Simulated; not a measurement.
Crystal: Se.

```
Se
1.0
     4.36620    0.00000    0.00000
    -2.18310    3.78124    0.00000
     0.00000    0.00000    4.95360
Se
3
Cartesian
  1.6910 2.9289 0.0000
  -0.4921 0.8523 3.3024
  0.9841 0.0000 1.6512
```

| Item | Value |
| --- | --- |
| Program | unnamed code |
| Task | relaxation of cell and atoms |
| Functional | LDA |
| Potentials or basis | built-in PAW |
| Cutoff | 420 eV (not typed: the program's choice for these potentials) |
| k mesh | 7 × 7 × 6 |
| Occupations | fermi-dirac, width 0.05 eV |
| Spin | no spin polarisation |

At the start: volume 27.26 Å³/atom.

Q: How do energy, volume and symmetry change on relaxing?

A: It ends after 7 steps and the volume is 23.05 Å³/atom (-15.5 %); space group P3_121 (No. 152, to 0.05 Å).

Step by step:
| step | energy change (eV) | largest force (eV/Å) | volume (Å³) |
| --- | --- | --- | --- |
| 1 | 0.0000 | 0.2132 | 81.78 |
| 2 | -0.0913 | 0.2962 | 72.74 |
| 3 | -0.1390 | 0.0685 | 67.78 |
| 4 | -0.1496 | 0.0919 | 69.99 |
| 5 | -0.1521 | 0.0374 | 69.06 |
| 6 | -0.1523 | 0.0046 | 69.14 |
| 7 | -0.1506 | 0.0049 | 69.14 |

Final structure:
```
Se
1.0
     3.94875    0.00000    0.00000
    -1.97437    3.41971    0.00000
     0.00000    0.00000    5.11995
Se
3
Direct
  0.74494 0.74494 0.00000
  0.00000 0.25506 0.66667
  0.25506 0.00000 0.33333
```

Caveat: the volume moved by over 15 %; the plane-wave basis is chosen anew once the cell has moved, so the energies of steps on either side of that aren't comparable; the volume moved by -15 % from the deposited cell, more than functionals usually miss; the PAW data sets come from PBE, with cores solved anew for the run's functional, which leaves a small shift of forces and pressure.

Cost: the LDA cell relaxation behind this (3 atoms in its input) took 45 s of wall time on 2 threads of Intel Xeon at 2.5 GHz (Skylake/Cascade Lake), with a peak memory of 0.38 GiB. The command was `dft run input.yaml --threads 2 --pin off --max-ram 5632MiB --backend cpu --events-out ev --progress --plain --runs-dir out`. The host was shared, so the time is rough. The program was a development build.
